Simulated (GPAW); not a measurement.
Runs of GPAW 26.7.0 on As. The structure is cubic, space group Pm-3m (No. 221). The conventional cell has a = 2.704 Å, b = 2.704 Å, c = 2.704 Å, α = 90.00°, β = 90.00°, γ = 90.00°. As (site symmetry m-3m) has 6 As at 2.70 Å as nearest neighbours. This isn't the form of As at room conditions, which is rhombohedral.

| task | level | potentials or basis | cell | k mesh | cutoff (eV) | maxiter | optimizer | fmax | max steps | convergence | gap on the mesh (eV) | pressure (GPa) | relaxed volume (Å³/atom) |
| --- | --- | --- | --- | --- | --- | --- | --- | --- | --- | --- | --- | --- | --- |
| relaxation of cell and atoms | PBEsol | PAW data sets generated in the run's folder for this functional, pw | relaxed | 10 × 10 × 10 | 600 | 150 | BFGS | 0.02 eV/Å | 60 | density=1e-05 forces=0.0001 | none | 0.0 | (b) |
| relaxation of cell and atoms | PBEsol+D3(BJ) | PAW data sets generated in the run's folder for this functional, pw | relaxed | 10 × 10 × 10 | 600 | 150 | BFGS | 0.02 eV/Å | 60 | density=1e-05 forces=0.0001 | none | 0.0 | 18.73 |
| single point | r2SCAN | GPAW PAW data sets (gpaw-data 1.2.1), pw | as given | 8 × 8 × 8 | 450 | 120 | - | - | - | default | none | 1.3 | - |
| relaxation of cell and atoms | revPBE | the program's PAW data sets (release 1.2.1) made for this functional, pw | relaxed | 10 × 10 × 10 | 600 | 150 | BFGS | 0.02 eV/Å | 60 | density=1e-05 forces=0.0001 | none | 0.1 | 20.56 |
| relaxation of cell and atoms | r2SCAN | GPAW PAW data sets (gpaw-data 1.2.1), pw | relaxed | 10 × 10 × 10 | 600 | 150 | BFGS | 0.02 eV/Å | 60 | density=1e-05 forces=0.0001 | none | -0.2 | (c) |
| relaxation of cell and atoms | PBEsol+D4 | PAW data sets generated in the run's folder for this functional, pw | relaxed | 10 × 10 × 10 | 600 | 150 | BFGS | 0.02 eV/Å | 60 | density=1e-05 forces=0.0001 | none | 0.1 | 18.96 |
| relaxation of cell and atoms | LDA | the program's PAW data sets (release 1.2.1) made for this functional, pw | relaxed | 10 × 10 × 10 | 600 | 150 | BFGS | 0.02 eV/Å | 60 | density=1e-05 forces=0.0001 | none | 0.1 | 19.07 |
| relaxation of cell and atoms | BLYP | PAW data sets generated in the run's folder for this functional, pw | relaxed | 10 × 10 × 10 | 600 | 150 | BFGS | 0.02 eV/Å | 60 | density=1e-05 forces=0.0001 | none | 0.0 | (a) |
| relaxation of cell and atoms | RPBE | the program's PAW data sets (release 1.2.1) made for this functional, pw | relaxed | 10 × 10 × 10 | 600 | 150 | BFGS | 0.02 eV/Å | 60 | density=1e-05 forces=0.0001 | none | 0.1 | 20.67 |

Alike in all rows: no spin polarisation; smearing fermi-dirac 0.05 eV.

Fill in the values left out.

(a) 21.97; (b) 19.43; (c) 19.73.

Caveats: the real-space grid changes only in steps as the cell moves (some runs); pairwise dispersion overbinds metals, which lowers pressure and volume (some runs); the PAW data sets were made with another functional, which shifts forces and pressure a little (some runs); the cutoff is short for stress and forces, so pressures can be off by a GPa or more (some runs).

A k mesh can miss the band edges, and the runs leave out spin-orbit coupling on As.

A gap of «none» marks a metal or a gap under the smearing width.

Runs at the PBE level aren't shown here.

Cost: 9 timed runs behind this needed 9.4 to 23 s of wall time each (median 11 s), on one thread of Arm Neoverse V2 or Intel Xeon Platinum 8259CL (Skylake/Cascade Lake). Of these: LDA cell relaxation, 9.4 s; RPBE cell relaxation, 11 s; PBEsol cell relaxation, 11 s; PBEsol+D4 cell relaxation, 13 s; BLYP cell relaxation, 13 s; r2SCAN cell relaxation, 23 s. The times give a sense of scale, and aren't a controlled comparison. The hosts were shared with other jobs, which can slow a run.
